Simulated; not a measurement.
## CaCl2 (Fm-3m), a vibration from a frozen displacement

Method: DFT r2SCAN, scalar-relativistic, plane waves, PAW. Settings: plane waves to 500 eV, k-mesh 6×6×6 (Γ-centred), Gaussian smearing 0.05 eV. No spin polarisation. Energies are free energies at this smearing, counted from the undisturbed cell; pressure is positive in compression.

Reference structure (as given, not relaxed at this level; it stands at -0.2 GPa; this fluorite-type form isn't the usual structure):

```xyz
3
Lattice="0.0000 3.3550 3.3550 3.3550 0.0000 3.3550 3.3550 3.3550 0.0000" Properties=species:S:1:pos:R:3 pbc="T T T"
Ca    0.0000    0.0000    0.0000
Cl    1.6775    1.6775    1.6775
Cl    5.0325    5.0325    5.0325
```

Every Ca atom is moved by x along the Cartesian unit vector (0.577, 0.577, 0.577); the cell and all other atoms stay fixed. The cell's volume is 75.53 Å³; the moved atoms weigh 40.078 u together and the others 70.900 u. Some rows repeat others by symmetry and weren't run.

```csv
x (Å),ΔE (meV/cell),total force on the moved atoms along the move (eV/Å),pressure (GPa)
-0.1000,11.42,0.2321,-0.0440
-0.0875,8.71,0.2016,-0.0752
-0.0750,6.38,0.1716,-0.1023
-0.0500,2.82,0.1133,-0.1438
-0.0250,0.70,0.0563,-0.1686
0.0000,0.00,0.0000,-0.1769
0.0250,0.70,-0.0563,-0.1686
0.0500,2.82,-0.1133,-0.1438
0.0750,6.38,-0.1716,-0.1023
0.0875,8.71,-0.2016,-0.0752
0.1000,11.42,-0.2321,-0.0440
```

Problem. What frequency belongs to this motion?

Solution. The force constant is k = −dF/dx = 2.252 eV/Å², from the parabola through x = -0.0250, 0 and 0.0250. In every cell the moved atoms swing against the rest, so the mass is μ = m₁m₂/(m₁ + m₂) = 25.604 u, and ν̃ = 521.5 cm⁻¹ × √(|k|/μ) = 155 cm⁻¹. To first order in x, and within 1 %, the force on every atom lies along the move and, within each of the two groups, in proportion to the atom's mass, so this is itself a mode at the zone centre of this cell, taken without macroscopic field (the transverse frequency in a polar insulator).

Problem. How far does the harmonic law reach?

Solution. At x = -0.100 Å, kx²/2 = 11.26 meV against the computed 11.42 meV (+1.4 %): the well is still close to harmonic there.

Problem. The pressure changes with x². What does that say about the frequency under compression?

Solution. With E = k(V)x²/2, k ∝ V^(−2γ) and x scaling with the cell as V^(1/3), P − P0 = −∂E/∂V = (2γ − 2/3) ΔE/V. At x = 0.0500 Å, V(P − P0) = 75.53 × 0.03317 / 160.2 eV = 15.64 meV and ΔE = 2.82 meV, so γ = 1/3 + V(P − P0)/(2ΔE) = 3.11. This is the Grüneisen parameter of the motion under uniform scaling of the cell: shrinking the cell evenly by 1 % in volume raises the frequency by about 3.11 %.

Time and hardware: 5 of the runs behind this (r2SCAN single point; inputs of 3 atoms) needed 3.1 to 7.8 s of wall time each (median 7.8 s), on one thread (processor not recorded). The program was a development build.
